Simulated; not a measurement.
# B2Ru: band structure with r2SCAN

The system is B2Ru.

```
Ru B
1.0
     2.86500    0.00000    0.00000
     0.00000    4.64500    0.00000
     0.00000    0.00000    4.04500
Ru B
2 4
Direct
  0.50000 0.50000 0.15080
  0.00000 0.00000 0.84920
  0.50000 0.69100 0.63900
  0.50000 0.30900 0.63900
  0.00000 0.19100 0.36100
  0.00000 0.80900 0.36100
```

```json
{
  "Program": "unnamed code",
  "Task": "band structure",
  "Functional": "r2SCAN",
  "Potentials or basis": "all-electron LAPW, scalar-relativistic",
  "Cutoff": "278 eV (chosen from the basis error)",
  "Basis error allowed": "0.002 eV/atom",
  "k mesh": "9 × 6 × 7",
  "Occupations": "fermi-dirac, width 0.05 eV",
  "Spin": "no spin polarisation"
}
```

| Item | Value |
| --- | --- |
| Pressure | -1.0 GPa |
| Largest force | 0.477 eV/Å |
| Band gap along the path | none (metal or under the smearing width) |

Forces in eV/Å, atoms in the order of the input:
```
Ru   0.000  0.000  0.477
Ru   0.000  0.000 -0.477
B    0.000  0.443 -0.147
B    0.000 -0.443 -0.147
B    0.000  0.443  0.147
B    0.000 -0.443  0.147
```

Stress tensor (GPa, compression positive):
```
-2.21  0.00  0.00
 0.00  0.57  0.00
 0.00  0.00 -1.31
```

Levels at the corners of the path, in eV from the Fermi level:
| point | band 33 | band 34 | band 35 | band 36 | band 37 | band 38 | band 39 | band 40 |
| --- | --- | --- | --- | --- | --- | --- | --- | --- |
| Γ | -3.18 | -2.38 | -1.92 | -1.17 | 0.00 | 1.83 | 4.09 | 4.49 |
| X | -2.38 | -2.38 | 0.57 | 0.57 | 1.79 | 1.79 | 1.81 | 1.81 |
| S | -3.17 | -3.17 | -0.21 | -0.21 | -0.12 | -0.12 | 1.16 | 1.16 |
| Y | -2.70 | -2.43 | -2.06 | -2.02 | -0.79 | 0.88 | 3.04 | 4.51 |
| Γ | -3.18 | -2.38 | -1.92 | -1.17 | 0.00 | 1.83 | 4.09 | 4.49 |
| Z | -3.09 | -3.09 | -2.35 | -2.35 | 2.33 | 2.33 | 2.73 | 2.73 |
| U | -3.88 | -3.88 | -0.37 | -0.37 | 1.52 | 1.52 | 3.62 | 3.62 |
| R | -3.32 | -3.32 | -2.52 | -2.52 | 0.99 | 0.99 | 1.15 | 1.15 |

It took 24 s on 4 threads of Arm Neoverse V1 (shared host), peak memory 0.77 GiB.
